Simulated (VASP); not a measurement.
The system is LaH3.

```xyz
4
Lattice="0.0000 2.7865 2.7865 2.7865 0.0000 2.7865 2.7865 2.7865 0.0000" Properties=species:S:1:pos:R:3 pbc="T T T"
La    0.0000    0.0000    0.0000
H     1.3932    1.3932    1.3932
H     4.1797    4.1797    4.1797
H     2.7865    2.7865    2.7865
```

The cell comes from a database or a generator and needn't be the stable form of this composition.

| Property | Result |
| --- | --- |
| Program | VASP 6.6.1 |
| Task | single point |
| Functional | PBE |
| Potentials or basis | VASP PAW PBE potentials, release 64 (La, H) |
| Cutoff | 520 eV |
| k mesh | 8 × 8 × 8 |
| Occupations | fermi-dirac, width 0.05 eV |
| Spin | no spin polarisation |

On this cell: pressure -0.4 GPa; largest force zero by symmetry; band gap on the k mesh none (metal or under the smearing width).

The same run follows on a disturbed copy (atoms moved at random, drawn with an rms of 0.05 Å):

```
CELL_PARAMETERS angstrom
0.00000 2.78648 2.78648
2.78648 0.00000 2.78648
2.78648 2.78648 0.00000
ATOMIC_POSITIONS crystal
La 0.99539 0.00270 0.00574
H 0.23309 0.26293 0.24473
H 0.73854 0.76496 0.75413
H 0.50580 0.50244 0.50080
```

Question: What changes?

Answer: The energy (extrapolated to zero smearing) moves by +2.5 meV/atom; pressure -0.4 GPa; largest force 0.200 eV/Å; band gap on the k mesh none (metal or under the smearing width).

Forces on the atoms (eV/Å):
```
La   0.059 -0.179 -0.010
H    0.001  0.195  0.044
H   -0.095  0.065 -0.019
H    0.035 -0.081 -0.015
```

Stress tensor (GPa, compression positive):
```
-0.35  0.09  0.21
 0.09 -0.39  0.15
 0.21  0.15 -0.33
```

Cost: of two timed runs behind this (PBE single point; inputs of 4 atoms), the shorter took 50 s of wall time and the longer 6.1 min, on one MPI rank of AMD EPYC 7R43 (Zen 3). Launch command: `mpirun -np 1 vasp_std > vasp.out`. The hosts were shared with other jobs, which can slow a run.
